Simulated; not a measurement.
**B6P (R-3m)**

All numbers below come from an electronic-structure code, DFT PBEsol, scalar-relativistic, plane waves, PAW.

Settings: cutoff 420 eV, Γ-centred mesh 6×6×6 on the computed 14-atom cell, Gaussian smearing of 0.02 eV; no spin polarisation.

The structure is relaxed at this level of theory with its symmetry kept. Whether it is the stable form of this composition wasn't checked.

```
B P
1.0
     2.98484    1.72330    3.92952
    -2.98484    1.72330    3.92952
     0.00000   -3.44659    3.92952
B P
12 2
Direct
  0.18383 0.71754 0.18383
  0.18383 0.18383 0.71754
  0.71754 0.18383 0.18383
  0.28246 0.81617 0.81617
  0.81617 0.28246 0.81617
  0.81617 0.81617 0.28246
  0.01324 0.32623 0.01324
  0.01324 0.01324 0.32623
  0.32623 0.01324 0.01324
  0.67377 0.98676 0.98676
  0.98676 0.67377 0.98676
  0.98676 0.98676 0.67377
  0.40505 0.40505 0.40505
  0.59495 0.59495 0.59495
```

(1) Formation energy from the elements' standard states (uncorrected)?

(2) Kohn–Sham band gap?

(3) Löwdin character of the top 1 eV of the valence band?

(4) Löwdin character of the lowest 1 eV of the conduction band?

(5) Electron masses at the edge by Cartesian direction of the standard setting (m_e; degenerate bands sorted by energy; no spin-orbit coupling)?

(6) Hole masses at the edge by Cartesian direction of the standard setting (m_e; degenerate bands sorted by energy; no spin-orbit coupling)?

(7) Bulk modulus?

(8) Its pressure derivative?

(9) Electronic dielectric constant xx, yy, zz of the standard setting (independent particles)?

## Answers

(1) -0.291 eV/atom.

(2) 2.39 eV, indirect from (-0.010, -0.010, 0.245) to L.

(3) B 2p 83 %, P 3p 10 %.

(4) B 2p 50 %, P 3p 32 %, unprojected 7 %.

(5) x: 0.55; y: 0.44; z: 0.25.

(6) x: 0.75; y: 1.9; z: 0.42.

(7) 204 GPa.

(8) 3.6.

(9) 8.1, 8.1, 8.4.

Cost: 12 runs of about 9.8 core-minutes in all, on Oxide Virtual Turin-like Processor (Zen 5) (shared hosts).